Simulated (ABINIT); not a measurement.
# ZrO2 (P4_2/mnm) in ABINIT: band structure with TB-mBJ

Aim: the band structure of ZrO2 with TB-mBJ.

Program: ABINIT 10.8.3 (patched build). These are calculated values, not measurements. Logs are shortened: lines on timing, memory, paths and dates and some standing lists are left out, and cuts for length are marked. The log counts tension as positive stress, the text compression.

**1. The structure**

The structure is tetragonal, space group P4_2/mnm (No. 136). The conventional cell has a = 4.868 Å, b = 4.868 Å, c = 3.259 Å, α = 90.00°, β = 90.00°, γ = 90.00°. Zr (site symmetry mmm) has 6 O at 2.10 to 2.11 Å as nearest neighbours. O (site symmetry m2m) has 3 Zr at 2.10 to 2.11 Å as nearest neighbours.

Measurements of this composition are mostly on another form, of space group No. 14.

**2. Band structure, TB-mBJ**

Contents of run.abi:

```
# Datasets: ground state, then fixed potential
ndtset 2

# Pseudopotentials
pp_dirpath "./"
pseudos "Zr.LDA_PW-JTH.xml, O.LDA_PW-JTH.xml"

# Structure
acell 4.8677074977 4.8677074977 3.2587998175 Angstrom
rprim
     1.0000000000     0.0000000000     0.0000000000
     0.0000000000     1.0000000000     0.0000000000
     0.0000000000     0.0000000000     1.0000000000
ntypat 2
znucl 40 8
natom 6
typat 1 1 2 2 2 2
xred
     0.5000000000     0.5000000000     0.5000000000
     0.0000000000     0.0000000000     0.0000000000
     0.3055973300     0.6944026700     0.0000000000
     0.8055973300     0.8055973300     0.5000000000
     0.1944026700     0.1944026700     0.5000000000
     0.6944026700     0.3055973300     0.0000000000

# Plane-wave basis
ecut 28.0
pawecutdg 50.0

# Exchange and correlation
ixc -208012
usekden 1
pawxcdev 0

# Bands and occupations
occopt 3
tsmear 0.05 eV

# SCF cycle
nstep 100
diemix 0.3
optforces 0
optstress 0

# Output
iomode 3
prtwf 0
prteig 0
prtebands 0
enunit 1
prtden1 1
prtkden1 1
prtvha1 1
prtvclmb1 1
prtpot1 1

# Dataset 1
kptopt1 1
ngkpt1 5 5 7
nshiftk1 1
shiftk1 0.0 0.0 0.0
nband1 29
tolvrs1 1.0e-7

# Dataset 2: bands along G-X-M-G-Z-R-A-Z
iscf2 -2
getden2 1
getkden2 1
nband2 35
nbdbuf2 4
tolwfr2 1.0e-11
kptopt2 -7
ndivsm2 8
prteig2 1
kptbounds2
     0.0000000000     0.0000000000     0.0000000000
     0.0000000000     0.5000000000     0.0000000000
     0.5000000000     0.5000000000     0.0000000000
     0.0000000000     0.0000000000     0.0000000000
     0.0000000000     0.0000000000     0.5000000000
     0.0000000000     0.5000000000     0.5000000000
     0.5000000000     0.5000000000     0.5000000000
     0.0000000000     0.0000000000     0.5000000000
```

Potentials or basis: JTH PAW LDA v2.0.

Started as:

```bash
> mpirun --bind-to none -np 4 abinit run.abi > log 2>&1
```

run.abo:

```text
.Version 10.8.3 of ABINIT
 DATASET    1 : space group P4_2/m n m (#136); Bravais tP (primitive tetrag.)
================================================================================
 Values of the parameters that define the memory need for DATASET  1.
     intxc =       0    ionmov =       0      iscf =       7    lmnmax =      18
     lnmax =       6     mgfft =      45  mpssoang =       3    mqgrid =    3001
     natom =       6  nloc_mem =       2    nspden =       1   nspinor =       1
    nsppol =       1      nsym =      16    n1xccc =       1    ntypat =       2
    occopt =       3   xclevel =       2
       mpw =        3706          nfft =       60750          nkpt =          24
Pmy_natom=         2
 PAW method is used; the additional fine FFT grid is defined by:
   mgfftf=        60    nfftf =    144000
================================================================================
================================================================================

 DATASET    2 : space group P4_2/m n m (#136); Bravais tP (primitive tetrag.)
================================================================================
 Values of the parameters that define the memory need for DATASET  2.
     intxc =       0    ionmov =       0      iscf =      -2    lmnmax =      18
     lnmax =       6     mgfft =      45  mpssoang =       3    mqgrid =    3001
     natom =       6  nloc_mem =       2    nspden =       1   nspinor =       1
    nsppol =       1      nsym =      16    n1xccc =       1    ntypat =       2
    occopt =       3   xclevel =       2
       mpw =        3719          nfft =       60750          nkpt =          67
Pmy_natom=         2
 PAW method is used; the additional fine FFT grid is defined by:
   mgfftf=        60    nfftf =    144000
================================================================================
================================================================================

--------------------------------------------------------------------------------
------------- Echo of variables that govern the present computation ------------
--------------------------------------------------------------------------------
 -outvars: echo values of preprocessed input variables --------
            acell      9.1986340317E+00  9.1986340317E+00  6.1582391542E+00 Bohr
              amu      9.12240000E+01  1.59994000E+01
           diemix      3.00000000E-01
             ecut      2.80000000E+01 Hartree
           enunit           1
           getden1          0
           getden2          1
          getkden1          0
          getkden2          1
             iscf1          7
             iscf2         -2
                       outvar_i_n : Printing only first  50 k-points.
              ixc     -208012
           jdtset        1    2
                       outvar_i_n : Printing only first  50 k-points.
           kptopt1          1
           kptopt2         -7
         kptrlatt        5    0    0      0    5    0      0    0    7
          kptrlen1     4.31076741E+01
          kptrlen2     3.00000000E+01
            natom           6
            nband1         29
            nband2         35
           nbdbuf1          0
           nbdbuf2          4
           ndtset           2
           ndivsm1          0
           ndivsm2          8
            ngfft          45      45      30
          ngfftdg          60      60      40
             nkpt1         24
             nkpt2         67
            nstep         100
             nsym          16
           ntypat           2
           occopt           3
        optforces           0
        optstress           0
        pawecutdg      5.00000000E+01 Hartree
         pawxcdev           0
        prtebands           0
           prteig1          0
           prteig2          1
          prtkden           1
           prtpot1          1
           prtpot2          0
         prtvclmb1          1
         prtvclmb2          0
           prtvha1          1
           prtvha2          0
[... 1086 lines left out ...]
  1.8099E-01  1.8099E-01  1.9485E-01  1.9485E-01  2.2582E-01  2.2582E-01
  4.6277E-01  4.6277E-01  4.7755E-01  4.7755E-01  4.7991E-01  4.7991E-01
  5.7963E-01  5.7963E-01  5.8227E-01  5.8227E-01  7.4676E-01

Result for kinetic energy density :

--------------------------------------------------------------------------------
 Total kinetic energy density [Ha/Bohr^3]
)     Maximum=    2.5082E+00  at reduced coord.    0.8000    0.8000    0.5000
)     Minimum=    1.9144E-03  at reduced coord.    0.5000    0.0000    0.2500
   Integrated=    5.5506E+01
--------------------------------------------------------------------------------

--- !ResultsGS
iteration_state: {dtset: 2, }
comment   : Summary of ground state results
lattice_vectors:
- [  9.1986340,   0.0000000,   0.0000000, ]
- [  0.0000000,   9.1986340,   0.0000000, ]
- [  0.0000000,   0.0000000,   6.1582392, ]
lattice_lengths: [   9.19863,    9.19863,    6.15824, ]
lattice_angles: [ 90.000,  90.000,  90.000, ] # degrees, (23, 13, 12)
lattice_volume:   5.2107859E+02
convergence: {deltae:  0.000E+00, res2:  0.000E+00, residm:  9.994E-12, diffor:  0.000E+00, }
etotal    :  -1.31049797E+02
entropy   :   0.00000000E+00
fermie    :   3.55158164E-01
cartesian_stress_tensor: null
pressure_GPa: null
xred      :
- [  5.0000E-01,   5.0000E-01,   5.0000E-01, Zr]
- [  0.0000E+00,   0.0000E+00,   0.0000E+00, Zr]
- [  3.0560E-01,   6.9440E-01,   0.0000E+00,  O]
- [  8.0560E-01,   8.0560E-01,   5.0000E-01,  O]
- [  1.9440E-01,   1.9440E-01,   5.0000E-01,  O]
- [  6.9440E-01,   3.0560E-01,   0.0000E+00,  O]
cartesian_forces: null
force_length_stats: {min: null, max: null, mean: null, }
...

 Integrated electronic density in atomic spheres:
 ------------------------------------------------
 Atom  Sphere_radius  Integrated_density
    1        2.22030          8.87488003
    2        2.22030          8.87488003
    3        1.41465          4.71913027
    4        1.41465          4.71913027
    5        1.41465          4.71913027
    6        1.41465          4.71913027

================================================================================

 ----iterations are completed or convergence reached----

 Mean square residual over all n,k,spin=   51.263E-13; max=  99.937E-13
 reduced coordinates (array xred) for    6 atoms
       0.500000000000      0.500000000000      0.500000000000
       0.000000000000      0.000000000000      0.000000000000
       0.305597330000      0.694402670000      0.000000000000
       0.805597330000      0.805597330000      0.500000000000
       0.194402670000      0.194402670000      0.500000000000
       0.694402670000      0.305597330000      0.000000000000

 cartesian coordinates (angstrom) at end:
    1      2.43385374885000     2.43385374885000     1.62939990875000
    2      0.00000000000000     0.00000000000000     0.00000000000000
    3      1.48755841451810     3.38014908318190     0.00000000000000
    4      3.92141216336810     3.92141216336810     1.62939990875000
    5      0.94629533433190     0.94629533433190     1.62939990875000
    6      3.38014908318190     1.48755841451810     0.00000000000000
 length scales=  9.198634031681  9.198634031681  6.158239154233 bohr
              =  4.867707497700  4.867707497700  3.258799817500 angstroms
 Eigenvalues (   eV  ) for nkpt=  67  k points:
 kpt#   1, nband= 35, wtk=  1.00000, kpt=  0.0000  0.0000  0.0000 (reduced coord)
 -40.93630  -40.90380  -19.26376  -19.26376  -18.76945  -18.76945  -18.63229  -18.55812
 -11.43962  -11.18373   -9.88020   -9.88020    2.10963    2.44389    3.41079    3.41079
   3.45346    5.45173    5.45173    5.49648    6.11860    6.38476    6.38476    6.95855
  11.53812   11.76937   12.21711   12.34599   12.34599   14.26963   14.48983   15.39220
  16.88215   16.88215   18.38275
 kpt#   2, nband= 35, wtk=  1.00000, kpt=  0.0000  0.0625  0.0000 (reduced coord)
 -40.93604  -40.90420  -19.26025  -19.25985  -18.77482  -18.77426  -18.63168  -18.55900
 -11.42615  -11.17349   -9.89413   -9.89230    2.13586    2.46874    3.41315    3.41388
   3.47261    5.42354    5.43613    5.49378    6.10378    6.34047    6.35806    6.94715
  11.55687   11.79795   12.23791   12.36473   12.36711   14.29753   14.46487   15.44140
  16.86022   16.86250   18.33935
 kpt#   3, nband= 35, wtk=  1.00000, kpt=  0.0000  0.1250  0.0000 (reduced coord)
 -40.93514  -40.90508  -19.24911  -19.24791  -18.79020  -18.78844  -18.62947  -18.56122
 -11.38634  -11.14329   -9.93466   -9.92768    2.21381    2.54260    3.42021    3.42310
   3.53015    5.34146    5.38190    5.48702    6.06140    6.21308    6.29280    6.91365
  11.60993   11.87444   12.29973   12.41896   12.42769   14.36063   14.41514   15.58520
[... 371 lines left out ...]
  12.24524   12.55928   12.88168   13.00814   13.14134   13.36725   15.23698   15.76760
  15.89562   16.47767   20.22931
 kpt#  66, nband= 35, wtk=  1.00000, kpt=  0.0455  0.0455  0.5000 (reduced coord)
 -40.87341  -40.87341  -19.43151  -19.42415  -18.91748  -18.90795  -18.80882  -18.80857
 -10.78748  -10.72325  -10.25932  -10.19364    3.34813    3.36650    4.13973    4.28008
   4.28860    4.55407    4.92494    4.96955    5.31564    5.35024    6.11617    6.14294
  12.46810   12.58397   12.95213   12.99816   13.09326   13.17358   15.49969   15.77135
  15.85774   16.14311   20.29518
 kpt#  67, nband= 35, wtk=  1.00000, kpt=  0.0000  0.0000  0.5000 (reduced coord)
 -40.87342  -40.87342  -19.42393  -19.42393  -18.91735  -18.91735  -18.80879  -18.80879
 -10.72264  -10.72264  -10.26017  -10.26017    3.36920    3.36920    4.32231    4.32231
   4.32471    4.32471    4.92489    4.92489    5.30212    5.30212    6.14482    6.14482
  12.59256   12.59256   12.99472   12.99472   13.05901   13.05901   15.77255   15.77255
  15.84445   15.84445   20.32026

== END DATASET(S) ==============================================================
================================================================================

 -outvars: echo values of variables after computation  --------
            acell      9.1986340317E+00  9.1986340317E+00  6.1582391542E+00 Bohr
           etotal1    -1.3104979697E+02
            fcart1     9.9999999999E+99  9.9999999999E+99  9.9999999999E+99
                       9.9999999999E+99  9.9999999999E+99  9.9999999999E+99
                       9.9999999999E+99  9.9999999999E+99  9.9999999999E+99
                       9.9999999999E+99  9.9999999999E+99  9.9999999999E+99
                       9.9999999999E+99  9.9999999999E+99  9.9999999999E+99
                       9.9999999999E+99  9.9999999999E+99  9.9999999999E+99
           strten1     9.9999999999E+99  9.9999999999E+99  9.9999999999E+99
                       9.9999999999E+99  9.9999999999E+99  9.9999999999E+99
           xangst      2.4338537488E+00  2.4338537488E+00  1.6293999088E+00
                       0.0000000000E+00  0.0000000000E+00  0.0000000000E+00
                       1.4875584145E+00  3.3801490832E+00  0.0000000000E+00
                       3.9214121634E+00  3.9214121634E+00  1.6293999088E+00
                       9.4629533433E-01  9.4629533433E-01  1.6293999088E+00
                       3.3801490832E+00  1.4875584145E+00  0.0000000000E+00
             xred      5.0000000000E-01  5.0000000000E-01  5.0000000000E-01
                       0.0000000000E+00  0.0000000000E+00  0.0000000000E+00
                       3.0559733000E-01  6.9440267000E-01  0.0000000000E+00
                       8.0559733000E-01  8.0559733000E-01  5.0000000000E-01
                       1.9440267000E-01  1.9440267000E-01  5.0000000000E-01
                       6.9440267000E-01  3.0559733000E-01  0.0000000000E+00
 Calculation completed.
```

Run time: 5.6 min. Hardware: 4 MPI ranks of Arm Neoverse V1, shared host; peak memory 0.72 GiB.

Results:

| Item | Value |
| --- | --- |
| Band gap on the k mesh | 4.54 eV, indirect (least direct gap 4.58 eV) |
| Band gap along the path | 4.52 eV, indirect (least direct gap 4.58 eV) |
| Valence electrons inside the program's atomic spheres | Zr 8.87; O 4.72 |

Levels at the corners of the path, in eV from the valence-band top:
```
point  band 20  band 21  band 22  band 23  band 24  band 25  band 26  band 27  band 28  band 29
    Γ    -1.46    -0.84    -0.57    -0.57     0.00     4.58     4.81     5.26     5.39     5.39
    X    -2.33    -1.38    -1.38    -0.55    -0.55     5.17     5.17     5.96     5.96     6.35
    M    -1.46    -1.11    -1.11    -0.84    -0.84     4.52     4.52     5.43     5.43     6.45
    Γ    -1.46    -0.84    -0.57    -0.57     0.00     4.58     4.81     5.26     5.39     5.39
    Z    -2.03    -1.66    -1.66    -0.81    -0.81     5.63     5.63     6.04     6.04     6.10
    R    -1.51    -1.46    -1.46    -0.85    -0.85     4.60     4.60     6.15     6.15     6.66
    A    -2.02    -0.96    -0.96    -0.52    -0.52     5.31     5.31     5.96     5.96     6.19
    Z    -2.03    -1.66    -1.66    -0.81    -0.81     5.63     5.63     6.04     6.04     6.10
```

Caveat: the constant c of TB-mBJ comes from the pseudo density here, which moves gaps by up to 0.3 eV between sets of potentials; the PAW data sets were made with another functional, which shifts forces and pressure a little.
